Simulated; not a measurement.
# Pm-3m: 4 crystals compared

All 4 crystals share space group Pm-3m (No. 221) and the same kinds of sites, 2 atoms in the primitive cell. They are database entries and needn't be the stable phases. The set is a selection: crystals with a Fermi surface that the mesh didn't resolve were left out. Cells are relaxed by PAW under the functional.

Quantity: Fermi-surface sums. Level: PBEsol, all-electron LAPW, scalar-relativistic.

| crystal | cell (conventional) | fine k mesh | smearing (eV) | N(E_F) (states/eV/atom) | ħω_p (r.m.s. of x, y, z) (eV) | Fermi speed (10⁶ m/s) |
| --- | --- | --- | --- | --- | --- | --- |
| MgAu | a = 3.257 Å | 16×16×16 | 0.10 | ? | ? | ? |
| MgTl | a = 3.623 Å | 16×16×16 | 0.05 | 0.38 | 8.6 | 1.24 |
| LiPd | a = 2.939 Å | 20×20×20 | 0.10 | 0.44 | 7.4 | 0.63 |
| BePd | a = 2.798 Å | 20×20×20 | 0.10 | 0.60 | 7.0 | 0.43 |

Q: What did the calculation give for MgAu?

A: N(E_F) = 0.28 states/eV/atom, ħω_p (r.m.s. of x, y, z) = 8.8 eV, Fermi speed = 1.33×10⁶ m/s.

Limits of these numbers: no spin-orbit coupling on heavy atoms (MgAu, MgTl); these sums move with the mesh, by several per cent and more for small sheets.

Cost: 4 timed runs behind this (PBEsol band structure; inputs of 2 atoms) took 90 s to 2.9 min of wall time each, on one thread of various Arm Neoverse and Intel Xeon processors. Launch command: `dft run input.yaml --threads 1 --pin off --max-ram 3072MiB --backend cpu --events-out ev --progress --plain --runs-dir out`. The hosts were shared, and the program was a development build.
